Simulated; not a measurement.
**Te$_{2}$Ru under strain**

These are results of DFT LDA, scalar-relativistic, plane waves, PAW, not measurements. Settings: 420 eV cutoff, 8×6×10 k-mesh, Gaussian smearing of 0.02 eV, no spin polarisation.

Starting point, cell and atoms relaxed:

```
CELL_PARAMETERS angstrom
5.23493 0.00000 0.00000
0.00000 6.34709 0.00000
0.00000 0.00000 3.99240
ATOMIC_POSITIONS crystal
Te 0.22193 0.36574 0.00000
Te 0.77807 0.63426 0.00000
Te 0.72193 0.13426 0.50000
Te 0.27807 0.86574 0.50000
Ru 0.00000 0.00000 0.00000
Ru 0.50000 0.50000 0.50000
```

Deformation: all cell vectors scaled alike, the atoms relaxed, all within the symmetry that the strain leaves. Energies are extrapolated to zero smearing. Gaps are Kohn–Sham gaps over the whole zone.

Spin-orbit coupling is left out, which matters for the bands and energies of heavy elements.

**Question.** Give the structure at -1.5 %.

**Answer.**
```
CELL_PARAMETERS angstrom
5.15641 0.00000 0.00000
0.00000 6.25188 0.00000
0.00000 0.00000 3.93252
ATOMIC_POSITIONS crystal
Te 0.22070 0.36580 0.00000
Te 0.77930 0.63420 0.00000
Te 0.72070 0.13420 0.50000
Te 0.27930 0.86580 0.50000
Ru 0.00000 0.00000 0.00000
Ru 0.50000 0.50000 0.50000
```
Space group Pnnm (58), 19.2 meV/atom over the relaxed crystal.

Cost: 10 of the runs behind this (inputs of 6 atoms) needed 57 s to 5.1 min of wall time each (median 3.4 min), on one thread of Arm Neoverse N1 or Arm Neoverse V1. Among them: LDA single point, 57 s; LDA relaxation (4 runs), 4.8 to 5.1 min each. The times give a sense of scale, and aren't a controlled comparison. The hosts were shared, so the times are rough. The program was a development build.
